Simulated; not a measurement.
# How far is this InP from the hull?

Computed with DFT PBE, scalar-relativistic, plane waves, PAW. All cells share a 420 eV cutoff and Γ-centred k meshes spaced at most about 0.3 Å⁻¹ (about 0.25 or finer for metals, 2π included). No spin polarisation.

Formation energies are uncorrected and refer to the elements' standard structures at the same level. The references include black phosphorus.

All energies are static (0 K, no zero-point motion). The reference form of P is held partly by dispersion forces, which this level lacks.

The competitors are the elements and 2 reference phases of this chemical system (from databases or known types: InP, InP3), relaxed at the same level; other known phases may be missing.

The candidate was reached from: 4-connected net, two elements alternating, changed on relaxing.

```cif
data_structure
_symmetry_space_group_name_H-M 'Fm-3m'
_symmetry_Int_Tables_number 225
_cell_length_a 5.5403
_cell_length_b 5.5403
_cell_length_c 5.5403
_cell_angle_alpha 90.000
_cell_angle_beta 90.000
_cell_angle_gamma 90.000
_cell_volume 170.06
loop_
_atom_site_label
_atom_site_type_symbol
_atom_site_symmetry_multiplicity
_atom_site_Wyckoff_symbol
_atom_site_fract_x
_atom_site_fract_y
_atom_site_fract_z
_atom_site_occupancy
In1 In 4 a 0.00000 0.00000 0.00000 1
P1 P 4 b 0.50000 0.00000 0.00000 1
```

Problem. Is it stable, and against what?

Solution. Not the lowest form: another structure of the same formula lies lower. Its formation energy is 0.002 eV/atom. The lowest competing phase at this composition is this:

| phase | space group | source | share of atoms | ΔE_f (eV/atom) |
| --- | --- | --- | --- | --- |
| InP | F-43m (No. 216) | Materials Project | 1.0000 | -0.245 |

The candidate lies 0.25 eV/atom above this phase. The same end was reached from a cell as deposited in COD. A listed cell this far over the hull points to a high-pressure or hypothetical entry, or to an error of the functional. It has the rock salt type.
